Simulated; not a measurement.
# SiO2: further runs on the relaxed cell

An exercise on one series of results from a longer session: the logs are not shown, and one member is left open.

Computed with an electronic-structure code (DFT LDA, scalar-relativistic, plane waves, PAW, unless a step's input says otherwise).

## The system as given

The structure is orthorhombic, space group Ima2 (No. 46). The conventional cell has a = 9.783 Å, b = 8.536 Å, c = 5.090 Å, α = 90.00°, β = 90.00°, γ = 90.00°. Si (site symmetry 1) has 4 O at 1.60 to 1.61 Å as nearest neighbours. O (site symmetry 1) has 2 Si at 1.61 Å as nearest neighbours. O (site symmetry m) is surrounded by 2 Si at 1.61 Å. O (site symmetry 2) is surrounded by 2 Si at 1.60 Å.

Coordinates:

```
CELL_PARAMETERS angstrom
-4.89162 4.26788 2.54508
4.89162 -4.26788 2.54508
4.89162 4.26788 -2.54508
ATOMIC_POSITIONS crystal
Si 0.84976 0.59181 0.44085
Si 0.15096 0.40891 0.55915
Si 0.84976 0.90891 0.75795
Si 0.15096 0.09181 0.24205
O 0.92391 0.76755 0.27116
O 0.49639 0.65275 0.72884
O 0.92391 0.15275 0.65636
O 0.49639 0.26755 0.34364
O 0.92100 0.77295 0.64805
O 0.12491 0.27295 0.35195
O 0.06145 0.56145 0.50000
O 0.06145 0.06145 0.00000
```

This cell was relaxed beforehand with the same method: volume 17.71 Å³/atom, gap on the mesh 5.67 eV.

The first run:

Contents of input.yaml:

```yaml
crystal:
  lattice:
    - [-4.8422050184, 4.224762821, 2.5193736944]
    - [4.8422050184, -4.224762821, 2.5193736944]
    - [4.8422050184, 4.224762821, -2.5193736944]
  atoms:
    - { symbol: Si, position: [0.8497597869, 0.5918107002, 0.4408527946] }
    - { symbol: Si, position: [0.1509579056, 0.4089069923, 0.5591472054] }
    - { symbol: Si, position: [0.8497597869, 0.9089069923, 0.7579490866] }
    - { symbol: Si, position: [0.1509579056, 0.0918107002, 0.2420509134] }
    - { symbol: O, position: [0.9239087073, 0.7675450063, 0.2711591608] }
    - { symbol: O, position: [0.4963858455, 0.6527495465, 0.7288408392] }
    - { symbol: O, position: [0.9239087073, 0.1527495465, 0.656363701] }
    - { symbol: O, position: [0.4963858455, 0.2675450063, 0.343636299] }
    - { symbol: O, position: [0.9210019319, 0.7729540386, 0.6480478933] }
    - { symbol: O, position: [0.1249061453, 0.2729540386, 0.3519521067] }
    - { symbol: O, position: [0.0614537161, 0.5614537161, 0.5] }
    - { symbol: O, position: [0.0614537161, 0.0614537161, 0.0] }
basis:
  ecutwfc: 420
kpoints:
  mp_grid: { grid: [6, 6, 6] }
hamiltonian:
  xc: lda
scf:
  occupations: { method: gaussian, width: 0.02 }
output:
  forces: true
  stress: true
  eigenvalues: true
relax:
  adjacent_minimum: "off"
  f_tol: 0.01
  max_steps: 30
  cell: { stress_tol: 0.1, fix: [volume] }
```

On the command line:

```
$ dft run input.yaml --threads 2 --pin off --max-ram 5120MiB --backend cpu --events-out ev --progress --plain --runs-dir out
```

Among the steps run: The cell scaled to 0.97 of its volume; Volume × 1.03; The cell scaled to 0.94 of its volume; The cell scaled to 1.06 of its volume.

One table of the session follows, with a row left open; its other results are not shown here.

It belongs to the step «Equation of state». 

| volume (Å³/atom) | energy above the lowest point (meV/atom) | pressure (GPa) | gap on the mesh (eV) |
| --- | --- | --- | --- |
| 16.648 | 4.5 | 1.42 | 5.75 |
| 17.180 | 1.2 | 0.73 | 5.71 |
| 17.711 | 0.0 | 0.00 | 5.67 |
| 18.242 | ? | ? | ? |
| 18.774 | 4.3 | -1.38 | 5.48 |

**Question.** Estimate the row for volume (Å³/atom) = 18.242.

Worked estimate for «energy above the lowest point (meV/atom)». A straight line through the neighbours (17.711, 0.0) and (18.774, 4.3) gives 0.0 + (4.3 − 0.0) × (18.242 − 17.711) / (18.774 − 17.711) = 2.1; a parabola fitted to 3 rows on both sides gives 1.0.

**Answer.** energy above the lowest point (meV/atom): 1.1; pressure (GPa): -0.65; gap on the mesh (eV): 5.64. In «energy above the lowest point (meV/atom)» the line misses by +1.0 and the parabola by -0.1.

Wall time of the runs with 12 atoms in the input, where recorded: LDA fixed-volume relaxation (4 runs), 93 s to 4 min each; LDA cell relaxation, 7.8 min. They ran on 2 threads of virtual AMD Turin (Zen 5). Each time covers all that its run computed. The hosts were shared, and the program was a development build.
